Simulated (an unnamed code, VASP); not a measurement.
## B32P31 (V_P): VASP beside the unnamed code

Wanted: the spread between two codes on one cell, functional and k mesh. The cell is taken from a series of runs on this material, whose earlier steps may have relaxed, scaled, displaced or heated it; both programs get it as it stands.

Main program and level: unnamed code; plane waves, with VASP 6.6.1 beside it; r2SCAN.

### Step 1. Set-up

The cell holds 63 atoms: 32 B and 31 P. Cell: a = 9.073 Å, b = 9.073 Å, c = 9.073 Å, α = 90.0°, β = 90.0°, γ = 90.0°. It derives from BP (BP (F-43m)). Nearest the centre at fractional (0.375, 0.375, 0.625): B15 at 2.34 Å, B29 at 2.35 Å, B22 at 2.35 Å, B8 at 2.36 Å, P44 at 3.22 Å, P34 at 3.22 Å, P42 at 3.22 Å, P46 at 3.22 Å.

Structure file:

```cif
data_structure
_symmetry_space_group_name_H-M 'P 1'
_symmetry_Int_Tables_number 1
_cell_length_a 9.0727
_cell_length_b 9.0727
_cell_length_c 9.0727
_cell_angle_alpha 90.000
_cell_angle_beta 90.000
_cell_angle_gamma 90.000
_cell_volume 746.82
loop_
_atom_site_label
_atom_site_type_symbol
_atom_site_fract_x
_atom_site_fract_y
_atom_site_fract_z
_atom_site_occupancy
B1 B 0.99986 0.99912 0.99963 1
B2 B 0.99815 0.24680 0.24786 1
B3 B 0.24759 0.99737 0.24785 1
B4 B 0.25076 0.24999 0.00122 1
B5 B 0.99815 0.99737 0.49729 1
B6 B 0.99869 0.24999 0.74893 1
B7 B 0.25076 0.99796 0.74892 1
B8 B 0.22547 0.22475 0.47517 1
B9 B 0.99869 0.50135 0.00129 1
B10 B 0.99986 0.74918 0.24956 1
B11 B 0.25075 0.49848 0.24839 1
B12 B 0.24789 0.75022 0.00067 1
B13 B 0.99869 0.49848 0.50045 1
B14 B 0.99871 0.75081 0.75183 1
B15 B 0.22612 0.52399 0.77446 1
B16 B 0.25076 0.75076 0.50046 1
B17 B 0.50210 0.99792 0.00129 1
B18 B 0.49922 0.24999 0.24840 1
B19 B 0.74993 0.99912 0.24956 1
B20 B 0.75095 0.24711 0.00065 1
B21 B 0.49921 0.99796 0.50046 1
B22 B 0.52479 0.22540 0.77449 1
B23 B 0.75159 0.99792 0.75180 1
B24 B 0.75151 0.24999 0.50047 1
B25 B 0.49978 0.49905 0.00161 1
B26 B 0.50213 0.75081 0.24841 1
B27 B 0.75158 0.50135 0.24840 1
B28 B 0.75021 0.74944 0.99991 1
B29 B 0.52476 0.52399 0.47583 1
B30 B 0.49978 0.75115 0.74948 1
B31 B 0.75191 0.49905 0.74948 1
B32 B 0.75097 0.75022 0.49760 1
P33 P 0.12496 0.12419 0.12454 1
P34 P 0.12412 0.37736 0.37383 1
P35 P 0.37806 0.12336 0.37381 1
P36 P 0.37548 0.37472 0.12495 1
P37 P 0.12410 0.12336 0.62777 1
P38 P 0.12401 0.37155 0.87623 1
P39 P 0.37234 0.12324 0.87626 1
P40 P 0.12508 0.62475 0.12543 1
P41 P 0.12495 0.87406 0.37465 1
P42 P 0.37232 0.62577 0.37372 1
P43 P 0.37529 0.87433 0.12483 1
P44 P 0.12402 0.62577 0.62203 1
P45 P 0.12509 0.87499 0.87519 1
P46 P 0.37906 0.62583 0.87627 1
P47 P 0.37547 0.87450 0.62518 1
P48 P 0.62549 0.12431 0.12543 1
P49 P 0.62652 0.37155 0.37371 1
P50 P 0.87483 0.12419 0.37466 1
P51 P 0.87512 0.37452 0.12482 1
P52 P 0.62655 0.12324 0.62205 1
P53 P 0.62656 0.37835 0.87626 1
P54 P 0.87572 0.12431 0.87519 1
P55 P 0.87525 0.37472 0.62518 1
P56 P 0.62600 0.62523 0.12495 1
P57 P 0.62549 0.87499 0.37479 1
P58 P 0.87573 0.62475 0.37478 1
P59 P 0.87539 0.87464 0.12509 1
P60 P 0.62657 0.62583 0.62876 1
P61 P 0.62600 0.87447 0.87570 1
P62 P 0.87525 0.62523 0.87570 1
P63 P 0.87513 0.87433 0.62499 1
```

### Step 2. The unnamed code: single point, r2SCAN

The unnamed code runs on its PAW soft_1 files.

With cell and atoms fixed, the geometry can't cause a difference; cores, projectors, grids and the points listed under the comparison can.

input.yaml reads:

```yaml
crystal:
  checkpoint: "../qp3.relax.run"
  host: checkpoint
basis:
  ecutwfc: 500
  xc_grid: 2
hamiltonian:
  xc: r2scan
  pseudopotentials: { kind: paw, paw: { folder: soft_1 } }
kpoints:
  mp_grid: { grid: [2, 2, 2], shift: [0.5, 0.5, 0.5] }
scf:
  occupations: { method: fermi_dirac, width: 0.01 }
  max_iter: 60
output:
  forces: true
  eigenvalues: true
  charged_corrections: { defect_position: [0.375, 0.375, 0.625] }
checkpoint:
  read: "../qp3.relax.run"
  write: "../qp3.point_neutral.run"
  compress: false
  write_wavefunctions: false
  write_every: 100000
magnetization:
  spin_polarized: true
  initial_magnetization: 1
  spin_locking: { lock_magnetization: hard }
```

Launch:

```bash
$ dft run input.yaml --threads 4 --pin off --max-ram 7536MiB --backend cpu --events-out ev --progress --plain --runs-dir out
```

Numbers of over 12 decimals in the logs are rounded to 6 here.

Log:

```text
Warning: This run holds its total moment fixed (magnetization.spin_locking.lock_magnetization: hard) and mixes its density by anderson or broyden (scf.mixing.algorithm, typed or taken by auto). Slabs with a fixed moment have converged under broyden above another state at the same moment, at the default mixing steps and at smaller ones, and under scf.lower_state_search: standard, light or off a state that such a mixer [...]
checkpoint.read: neither the saved density nor the saved orbitals are used: the state is of another total charge, and does not settle where this run's electrons and spins go. The run starts from its atoms. Which states do: the manual's quickstart, A charge series.
crystal.checkpoint: the structure is that of <dir>, a `relax` run, at its step 12: its result, under r2scan at a charge of 3 e; 63 atoms read, 0 with a starting moment; this deck's charge is 0 e; no density is read with it (checkpoint.read); crystal.structure_sha256 for this input is
Engine: dft, aarch64-unknown-linux-gnu
Pseudopotentials: kind: paw
Pseudopotential: B, paw, valence charge 3, recommended cutoff 500 eV (meta_gga), soft_1/B.paw
Pseudopotential: P, paw, valence charge 5, recommended cutoff 500 eV (meta_gga), soft_1/P.paw
Functional definition: r2SCAN
  parameter k0 = 0.174
  parameter k1 = 0.065
  parameter a1 = 4.9479
  exchange = r2scan_x(k0 = k0, k1 = k1, a1 = a1)
  correlation = r2scan_c
Crystal: 63 atoms, lattice volume = 746.819 Å³
Basis set: ecut = 500 eV, 18949 PW (Γ), exchange–correlation on 144×144×144 points (8 copies of the dense FFT grid, shifted against one another)
Bands: 189, of which v1, the nominal top of the filled ones, is band 126 counted from 1 (125 counted from 0)
Symmetry: 1 space group operations
Space group: P1 (ITA 1), of the structure as read, at distance tolerance 9.1e-5 Å
Magnetic group: BNS 1.1 (UNI 1), of the structure as read, at distance tolerance 9.1e-5 Å
k-points: 4 of 8 (time reversal used)
Non-local potential: B, projectors of the file, l = 0: 2, l = 1: 2, l = 2: 1
Non-local potential: P, projectors of the file, l = 0: 2, l = 1: 2, l = 2: 1
PAW form: soft (Blöchl's): semilocal exchange-correlation on the pseudo side does not see the compensation charge
PAW frozen core: B, regenerated for the run's functional (the file was generated under x = pbe(κ = 0.804, μ = 0.219515), c = pbe(β = 0.066725))
PAW frozen core: P, regenerated for the run's functional (the file was generated under x = pbe(κ = 0.804, μ = 0.219515), c = pbe(β = 0.066725))
PAW one-centre angular grid: B, 302 points (default); XC on 223 of its mesh's 2233 points in the sphere
PAW one-centre angular grid: P, 302 points (default); XC on 160 Gauss nodes
Initial density: superposition of atomic densities (chi_scale 0.1, normalization cell)
Starting moments: Σ|m| = 1 μB on 63 of 63 sites
Initial wavefunctions: pseudopotential atomic-orbital guess
Functional: x = r2scan, c = r2scan; τ floored in thin density (d = 2e-4 eV/Å³)
SCF iter   1: F=—  HF=-28579.338484 eV  |F-HF|=—  |Δ(HF+E_count)|=         —  Δρ=4.22e-2 (↑4.22e-2 ↓4.22e-2)  dr2=5.57e1  dr2_τ=1.64e0  dr2_m=2.70e-2  M=1.000 μB ∫|m|=1.002 μB  β_m=1.20  ethr=3.10e-3  ⟨swp⟩=8.0  Hψ=7806  notcnv=0  defer=126
preconditioner: auto → Resta (q_TF=auto, 2.275 Å⁻¹)  ε∞=4.5  [insulator: Δε(μ)=0.457 eV  Ē_g=11.494 eV  σ=0.010 eV  W_gap=1.00  n_scr=146 (ndim 8)  ℏωp=21.5 eV  f_vac=0.000  D(μ)=0.00/eV (n_scr^D=0)  ε∞_Penn≈4.5]
spin=Collinear: Resta preconditioning applied to the charge; magnetization (m = ρ↑ − ρ↓) channel mixes plain (no charge-response kernel on spin).
SCF iter   2: F=—  HF=-28572.095206 eV  |F-HF|=—  |Δ(HF+E_count)|=    7.24e0  Δρ=2.93e-2 (↑2.93e-2 ↓2.93e-2)  dr2=2.56e1  dr2_τ=5.50e-2  dr2_m=1.10e-3  M=1.000 μB ∫|m|=1.124 μB  β_m=1.20  ethr=3.10e-3  ⟨swp⟩=2.0  Hψ=2556  notcnv=0  defer=440  κ⁻¹=1.0e0(r=1)
SCF iter   3: F=—  HF=-28568.259883 eV  |F-HF|=—  |Δ(HF+E_count)|=    3.84e0  Δρ=1.01e-2 (↑1.01e-2 ↓1.00e-2)  dr2=2.79e0  dr2_τ=1.11e-2  dr2_m=1.04e-3  M=1.000 μB ∫|m|=1.276 μB  β_m=1.20  ethr=3.10e-3  ⟨swp⟩=2.5  Hψ=2168  notcnv=0  defer=440  κ⁻¹=6.4e-2(r=2)
SCF iter   4: F=—  HF=-28568.170760 eV  |F-HF|=—  |Δ(HF+E_count)|=   8.91e-2  Δρ=4.93e-3 (↑4.93e-3 ↓4.89e-3)  dr2=7.47e-1  dr2_τ=2.14e-3  dr2_m=1.15e-4  M=1.000 μB ∫|m|=1.240 μB  β_m=1.20  ethr=1.11e-3  ⟨swp⟩=3.0  Hψ=1896  notcnv=0  defer=440  κ⁻¹=6.6e-3(r=3)
[...]
atom  34  B      0.01147844     0.12233065    -0.11973199
  atom  35  B      0.07307442     0.07365926    -0.60092557
  atom  36  P     -0.11360467    -0.15515239    -0.00399123
  atom  37  P     -0.11391796     0.06656533    -0.69594437
  atom  38  P      0.02754881    -0.00341344     0.00390084
  atom  39  P     -0.05549892    -0.05664030     0.06702579
  atom  40  B      0.22343564    -0.11880970    -0.17960571
  atom  41  B     -0.64661722    -0.64545028    -0.66243551
  atom  42  B      0.02482298    -0.47920998    -0.06600202
  atom  43  B     -0.09770676    -0.11844969     0.11792316
  atom  44  P     -0.12070350     0.69411382    -0.07046403
  atom  45  P     -0.10202911    -0.10322751     0.84589857
  atom  46  P     -0.15498919    -0.11436985    -0.00341975
  atom  47  P     -0.03862967    -0.06619806     0.06535808
  atom  48  B      0.20211322    -0.10700478    -0.20071637
  atom  49  B     -0.48185150     0.06667645    -0.02379818
  atom  50  B      0.02319808     0.06884658     0.48258012
  atom  51  B      0.01836449     0.01814399    -0.01712334
  atom  52  P     -0.13046462     0.04776712     0.12946948
  atom  53  P     -0.11261314     0.00171025     0.15457225
  atom  54  P     -0.15597239     0.00147717     0.11295540
  atom  55  P     -0.05797622    -0.05790730     0.05785372
  atom  56  B     -0.64278025     0.67024580     0.64201531
  atom  57  B      0.20163506     0.20149133     0.10656443
  atom  58  B     -0.10781558     0.20142238    -0.19924037
  atom  59  B      0.07142776     0.59518673    -0.07041672
  atom  60  P     -0.10556582    -0.84528238     0.10791268
  atom  61  P     -0.13126149    -0.13233016    -0.04992811
  atom  62  P      0.04846335    -0.13188002     0.12948841
  atom  63  P     -0.05595345    -0.06351024     0.05330401
  max |Σ_I F_I| component: 1.06e-3 eV/Å
--- Band table (eV; the first three rows and the last of 8) ---
  k-point 0 ↑: bands = [... 122 lower, 8.1837, 8.1839, 8.9338, 9.8915, 10.4189, 10.4191, 10.8477, 10.8479, ... 59 higher]
  k-point 1 ↑: bands = [... 122 lower, 8.1816, 8.2314, 8.9280, 9.8934, 10.4168, 10.4200, 10.8532, 10.8648, ... 59 higher]
  k-point 2 ↑: bands = [... 122 lower, 8.1818, 8.2316, 8.9283, 9.8931, 10.4170, 10.4200, 10.8532, 10.8650, ... 59 higher]
  k-point 3 ↓: bands = [... 122 lower, 8.2111, 8.2624, 9.3488, 10.3798, 10.8229, 10.8276, 10.9437, 10.9496, ... 59 higher]
```

The job ended after 2.9 min (4 threads of Arm Neoverse V1, shared host; peak memory 4 GiB).

### Step 3. VASP: single point, r2SCAN

The same cell, functional, mesh and smearing now go to VASP, with its own data sets.

Lines of VASP's logs that name or quote its potential files are left out.

INCAR reads:

```
SYSTEM = B32P31
PREC = Accurate
ENCUT = 460
EDIFF = 1E-06
NELM = 200
ISMEAR = -1
SIGMA = 0.01
LREAL = Auto
ALGO = Normal
METAGGA = R2SCAN
LASPH = .TRUE.
NBANDS = 176
ISPIN = 2
MAGMOM = -0 0 0 0 0 0 0 0.08 0 -0 0 0 0 0 0.08 0 0 0 -0 0 0 0.08 0 0 0 0 0 -0 0.08 0 0 0 -0 -0 -0 -0 -0 -0 -0 -0 -0 -0 0.01 -0 -0 -0 -0 -0 -0 -0 0.01 -0 -0 -0 -0 -0 -0 -0 0 -0 -0 -0 0.01
LORBIT = 11
LWAVE = .FALSE.
LCHARG = .FALSE.
ISIF = 2
ISYM = 0
NUPDOWN = 1
GGA_COMPAT = .FALSE.
LMIXTAU = .TRUE.
KPAR = 4
```

POSCAR reads:

```
B32P31
1.0
    9.0727416343      0.0000000000      0.0000000000
    0.0000000000      0.0000000000     -9.0727416343
    0.0000000000      9.0727416343      0.0000000000
B P
32 31
Direct
    0.9998589167      0.9991151823      0.9996286562
    0.9981535647      0.2467970310      0.2478571422
    0.2475861938      0.9973738202      0.2478497572
    0.2507634405      0.2499883948      0.0012167942
    0.9981461798      0.9973738202      0.4972897713
    0.9986944878      0.2499884607      0.7489263538
    0.2507596473      0.9979612572      0.7489161123
    0.2254668275      0.2247506736      0.4751704050
    0.9986926522      0.5013476164      0.0012885161
    0.9998598926      0.7491798462      0.2495634701
    0.2507471828      0.4984827963      0.2483930444
    0.2478924702      0.7502213698      0.0006718182
    0.9986894668      0.4984827963      0.5004507603
    0.9987090780      0.7508138868      0.7518292276
    0.2261227901      0.5239923461      0.7744623807
    0.2507606635      0.7507565852      0.5004642410
    0.5020974578      0.9979169734      0.0012886810
    0.4992227762      0.2499884607      0.2483980654
    0.7499250786      0.9991151823      0.2495624942
    0.7509451627      0.2471093303      0.0006487402
    0.4992125348      0.9979612572      0.5004632248
    0.5247851191      0.2254024890      0.7744886966
    0.7515851035      0.9979169734      0.7518010354
    0.7515132167      0.2499883948      0.5004670180
    0.4997750565      0.4990526888      0.0016091126
    0.5021256501      0.7508138868      0.2484126554
    0.7515849386      0.5013476164      0.2483962297
    0.7502097026      0.7494441617      0.9999132800
    0.5247588032      0.5239923461      0.4758263676
    0.4997811642      0.7511470944      0.7494847418
    0.7519055351      0.4990526888      0.7494786340
    0.7509682407      0.7502213698      0.4975960477
    0.1249554420      0.1241895923      0.1245377563
    0.1241230034      0.3773645240      0.3738265809
    0.3780638494      0.1233619137      0.3738068196
    0.3754753463      0.3747215762      0.1249511630
    0.1241032420      0.1233619137      0.6277674269
    0.1240110311      0.3715488809      0.8762279160
    0.3723436032      0.1232383803      0.8762551604
    0.1250811588      0.6247462403      0.1254287369
    0.1249495510      0.8740595856      0.3746531285
    0.3723231490      0.6257695571      0.3737188559
    0.3752900051      0.8743278852      0.1248303401
    0.1240152784      0.6257695571      0.6220267265
    0.1250883191      0.8749867970      0.8751943038
    0.3790578282      0.6258343995      0.8762748774
    0.3754735164      0.8744992745      0.6251770940
    0.6254874044      0.1243115472      0.1254263579
    0.6265243385      0.3715488809      0.3737146086
    0.8748341788      0.1241895923      0.3746590195
    0.8751157958      0.3745202615      0.1248193733
    0.6265515828      0.1232383803      0.6220471808
    0.6265577485      0.3783503829      0.8762613260
    0.8757227804      0.1243115472      0.8751909820
    0.8752475854      0.3747215762      0.6251789238
    0.6259982709      0.6252258758      0.1249499252
    0.6254907262      0.8749867970      0.3747918966
    0.8757251594      0.6247462403      0.3747847363
    0.8753882628      0.8746383550      0.1250918403
    0.6265712999      0.6258343995      0.6287614058
    0.6259961486      0.8744650409      0.8756997262
    0.8752463476      0.6252258758      0.8757018485
    0.8751267626      0.8743278852      0.6249935826
```

KPOINTS reads:

```
Points of the shifted mesh
8
Reciprocal
 0.2500000000  0.2500000000  0.2500000000 1
 0.2500000000  0.2500000000  0.7500000000 1
 0.2500000000  0.7500000000  0.2500000000 1
 0.2500000000  0.7500000000  0.7500000000 1
 0.7500000000  0.2500000000  0.2500000000 1
 0.7500000000  0.2500000000  0.7500000000 1
 0.7500000000  0.7500000000  0.2500000000 1
 0.7500000000  0.7500000000  0.7500000000 1
```

PAW data sets: B and P (PBE family, release 64).

Launch:

```bash
$ mpirun -np 8 vasp_std
```

Log:

```text
[banner, memory and clock lines left out]
running    8 mpi-ranks, on    1 nodes
[...]
|                                                                             |
|           W    W    AA    RRRRR   N    N  II  N    N   GGGG   !!!           |
|           W    W   A  A   R    R  NN   N  II  NN   N  G    G  !!!           |
|           W    W  A    A  R    R  N N  N  II  N N  N  G       !!!           |
|           W WW W  AAAAAA  RRRRR   N  N N  II  N  N N  G  GGG   !            |
|           WW  WW  A    A  R   R   N   NN  II  N   NN  G    G                |
|           W    W  A    A  R    R  N    N  II  N    N   GGGG   !!!           |
|                                                                             |
|     For optimal performance we recommend to set                             |
|       NCORE = 2 up to number-of-cores-per-socket                            |
|     NCORE specifies how many cores store one orbital (NPAR=cpu/NCORE).      |
|     This setting can greatly improve the performance of VASP for DFT.       |
[...]
|                                                                             |
|     You enforced a specific xc type in the INCAR file but a different       |
|     [... a line on the potential file left out ...]
|     I HOPE YOU KNOW WHAT YOU ARE DOING!                                     |
|                                                                             |

 LDA part: xc-table for (None), standard interpolation
 POSCAR, INCAR and KPOINTS ok, starting setup
[...]
entering main loop
       N       E                     dE             d eps       ncg     rms          rms(c)
DAV:   1     0.598759613507E+03    0.59876E+03   -0.10546E+05  5632   0.119E+03
DAV:   2    -0.521480778555E+03   -0.11202E+04   -0.10551E+04  6800   0.217E+02
DAV:   3    -0.594951170454E+03   -0.73470E+02   -0.72254E+02  6952   0.521E+01
DAV:   4    -0.596663176626E+03   -0.17120E+01   -0.16993E+01  7160   0.826E+00
[...]
DAV:  18    -0.538281037864E+03   -0.30251E-05   -0.16111E-06  4168   0.345E-03    0.429E-03
DAV:  19    -0.538281042799E+03   -0.49354E-05   -0.35503E-06  5120   0.470E-03    0.129E-03
DAV:  20    -0.538281042882E+03   -0.82458E-07   -0.22731E-07  3648   0.130E-03
   1 F= -.53828104E+03 E0= -.53828104E+03  d E =-.599105E-11  mag=     1.0000
```

Parts of OUTCAR (step 3):

```text
  FREE ENERGIE OF THE ION-ELECTRON SYSTEM (eV)
  ---------------------------------------------------
  free  energy   TOTEN  =      -538.2810428816 eV

  energy  without entropy=     -538.2810428816  energy(sigma->0) =     -538.28104288

 magnetization (x)
# of ion       s       p       d       tot
------------------------------------------
    1        0.000  -0.001   0.000  -0.001
    2        0.002   0.002   0.000   0.005
    3        0.002   0.002   0.000   0.005
    4        0.001   0.003   0.000   0.005
    5        0.002   0.002   0.000   0.005
    6        0.001   0.003   0.000   0.005
    7        0.001   0.003   0.000   0.005
    8        0.013   0.087   0.000   0.100
    9        0.002   0.002   0.000   0.004
   10        0.000  -0.001   0.000  -0.001
   11        0.001   0.003   0.000   0.005
   12        0.002   0.002   0.000   0.004
   13        0.001   0.003   0.000   0.005
[...]
--------------------------------------------------
tot          0.101   0.336   0.000   0.437

[... 1 further part left out ...]
```

The run ends at a pressure of 0.24 GPa, with forces up to 1.2 eV/Å.

### Step 4. Side by side

Known differences besides the potentials themselves: VASP starts from the moments at which the unnamed code ended; VASP keeps PBE cores, the unnamed code makes them for the functional; the cutoff is 500 eV in the unnamed code and 460 eV in VASP (PREC = Accurate, projectors in real space); site moments are counted in spheres of each program's own size. Total energies have different zeros and are not compared.

Both answers:

| quantity | unnamed code | VASP | difference |
| --- | --- | --- | --- |
| total moment, fixed by the input (μB) | 1.00 | 1.00 | 0.00 |
| moment on B8 (μB) | 0.08 | 0.10 | -0.02 |
| moment on B15 (μB) | 0.08 | 0.10 | -0.02 |
| moment on B29 (μB) | 0.08 | 0.10 | -0.02 |
| moment on B22 (μB) | 0.08 | 0.10 | -0.02 |

Forces on 10 of the 63 atoms, those with the largest forces and the largest differences (eV/Å; atoms numbered as in POSCAR):

```csv
atom,"unnamed code x, y, z","VASP x, y, z"
B8,"0.671, 0.670, -0.668","0.665, 0.665, -0.662"
B15,"0.669, -0.643, 0.643","0.665, -0.636, 0.638"
B22,"-0.647, -0.645, -0.662","-0.640, -0.640, -0.656"
B29,"-0.643, 0.670, 0.642","-0.636, 0.664, 0.639"
P34,"-0.006, -0.005, 0.756","-0.004, -0.005, 0.776"
P42,"0.695, 0.067, 0.117","0.712, 0.068, 0.118"
P44,"0.067, 0.695, 0.117","0.070, 0.711, 0.117"
P46,"-0.845, -0.107, 0.108","-0.856, -0.107, 0.112"
P53,"-0.102, -0.103, 0.846","-0.102, -0.103, 0.858"
P60,"-0.106, -0.845, 0.108","-0.105, -0.858, 0.109"
```

The forces differ by 4.5 meV/Å r.m.s., which is 1.5 % of the r.m.s. force of 0.304 eV/Å (both taken over all components).

### Step 5. Results

- r.m.s. force difference (single point, r2SCAN): 1.5 % of the r.m.s. force

**Reading.** The r.m.s. force difference is 1.5 % of the r.m.s. force (single point, r2SCAN), within the 3 % picked in this series as the mark of a large difference. Such differences can come from data sets, numerical settings and the points named under the comparisons, not from the functional's error against experiment.

[Lines on the potential files, build, host, timing and source positions are cut from VASP's logs without a mark.]

[Logs are printed without paths, hosts, clocks, repeated set-up lines and the standing remarks that a program may print on its own settings, such as how far it seeks lower states.]

[Hosts, paths, dates, database ids (printed as entryN), source tags and the programs' standing remarks are cut or masked in the printed files.]

[VASP runs that did not converge can be left out without a line of their own.]
